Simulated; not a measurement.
Input and command of a calculation (plane waves; scalar-relativistic PAW potentials unless the input names others):

```yaml
crystal:
  lattice:
    - [3.6246532644, -3.6246532644, 3.6246532644]
    - [3.6246532644, 3.6246532644, -3.6246532644]
    - [-3.6246532644, 3.6246532644, 3.6246532644]
  atoms:
    - { symbol: B, position: [0.0, 0.5, 0.5] }
    - { symbol: B, position: [0.25, 0.25, 0.5] }
    - { symbol: B, position: [0.5, 0.0, 0.5] }
    - { symbol: B, position: [0.75, 0.5, 0.75] }
    - { symbol: B, position: [0.75, 0.75, 0.5] }
    - { symbol: B, position: [0.0, 0.25, 0.75] }
    - { symbol: B, position: [0.25, 0.0, 0.75] }
    - { symbol: B, position: [0.5, 0.5, 0.0] }
    - { symbol: B, position: [0.5, 0.75, 0.75] }
    - { symbol: B, position: [0.75, 0.25, 0.0] }
    - { symbol: B, position: [0.0, 0.0, 0.0] }
    - { symbol: B, position: [0.25, 0.5, 0.25] }
    - { symbol: B, position: [0.25, 0.75, 0.0] }
    - { symbol: B, position: [0.5, 0.25, 0.25] }
    - { symbol: B, position: [0.75, 0.0, 0.25] }
    - { symbol: B, position: [0.0, 0.75, 0.25] }
    - { symbol: "N", position: [0.0, 0.5, 0.75] }
    - { symbol: "N", position: [0.25, 0.25, 0.75] }
    - { symbol: "N", position: [0.5, 0.0, 0.75] }
    - { symbol: "N", position: [0.75, 0.5, 0.0] }
    - { symbol: "N", position: [0.75, 0.75, 0.75] }
    - { symbol: "N", position: [0.0, 0.25, 0.0] }
    - { symbol: "N", position: [0.25, 0.0, 0.0] }
    - { symbol: "N", position: [0.5, 0.5, 0.25] }
    - { symbol: "N", position: [0.5, 0.75, 0.0] }
    - { symbol: "N", position: [0.75, 0.25, 0.25] }
    - { symbol: "N", position: [0.0, 0.0, 0.25] }
    - { symbol: "N", position: [0.25, 0.5, 0.5] }
    - { symbol: "N", position: [0.25, 0.75, 0.25] }
    - { symbol: "N", position: [0.5, 0.25, 0.5] }
    - { symbol: "N", position: [0.75, 0.0, 0.5] }
    - { symbol: "N", position: [0.0, 0.75, 0.5] }
basis:
  ecutwfc: "30 meV"
  xc_grid: 2
kpoints:
  mp_grid: { grid: [2, 2, 2], shift: [0.5, 0.5, 0.5] }
hamiltonian:
  xc: pbe
scf:
  occupations: { method: gaussian, width: 0.01 }
  max_iter: 75
output:
  forces: true
  eigenvalues: true
  stress: true
```

```bash
dft run input.yaml --threads 4 --pin off --max-ram 8192MiB --backend cpu --events-out ev --progress --plain --runs-dir out
```

**Question.** Will this input run?

**Answer.** The program refuses it, because of a cutoff in the wrong unit (basis.ecutwfc: 420 → "30 meV"). With the sound run's settings it is accepted.

Abridged log:
```
Error: inconsistent input (basis.ecutwfc, kpoints): the smallest per-k basis holds n_pw = 0 plane waves (k-point 0, counted from 0 among those solved) but the deck needs at least 65 band(s) per channel, and no run solves more bands than the smallest per-k basis has plane waves; raise basis.ecutwfc until the smallest per-k basis, which caps the automatic band count, holds at least 65 plane waves
```